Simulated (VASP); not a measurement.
## CeSb under changes of volume

One of the cells (28.575 Å³/atom); the others are scaled copies at fixed shape and fractional positions:

```
CELL_PARAMETERS angstrom
4.09884 0.00000 0.00000
0.00000 4.09884 0.00000
0.00000 0.00000 3.40163
ATOMIC_POSITIONS crystal
Ce 0.00000 0.00000 0.00000
Sb 0.50000 0.50000 0.50000
```

The cell comes from a database or a generator and needn't be the stable form of this composition.

| Quantity | Value |
| --- | --- |
| Program | VASP 6.6.1 |
| Functional | PBE |
| Potentials or basis | VASP PAW PBE potentials, release 64 (Ce, Sb) |
| Cutoff | 520 eV |
| k mesh | 7 × 7 × 8 |
| Occupations | fermi-dirac, width 0.05 eV |
| Spin | collinear spin, ferromagnetic start |
| Starting moments | [1.0, 0.0] μB |

| volume (Å³/atom) | energy over the lowest point (meV/atom) | pressure (GPa) | moment (μB per cell) |
| --- | --- | --- | --- |
| 26.333 | 22.42 | 4.4 | 0.99 |
| 26.894 | 9.80 | 2.9 | 1.02 |
| 27.454 | ? | ? | ? |
| 28.575 | 0.00 | -0.8 | 1.10 |
| 29.135 | 11.89 | -1.8 | 1.12 |
| 29.695 | 8.92 | -2.2 | 1.20 |

What does the run at 27.454 Å³/atom give?

Energy over the lowest point 2.20 meV/atom; pressure 1.5 GPa; moment 1.04 μB per cell.

The energies don't lie on one smooth curve, so no fit is given. The run at 29.135 Å³/atom lies farthest off, from a change of basis, grid or state.

Energies are extrapolated to zero smearing.

Caveats: the magnetic or orbital state may not be the lowest; without U or exact exchange the f levels are misplaced, which can close gaps and shift moments and volumes.

Time and hardware: 6 timed runs behind this (PBE equation of state; inputs of 2 atoms) took 2.1 to 2.8 min of wall time each (median 2.3 min), on one MPI rank of Intel Xeon Platinum 8488C (Sapphire Rapids). Launch command: `mpirun -np 1 vasp_std > vasp.out`. The hosts were shared with other jobs.
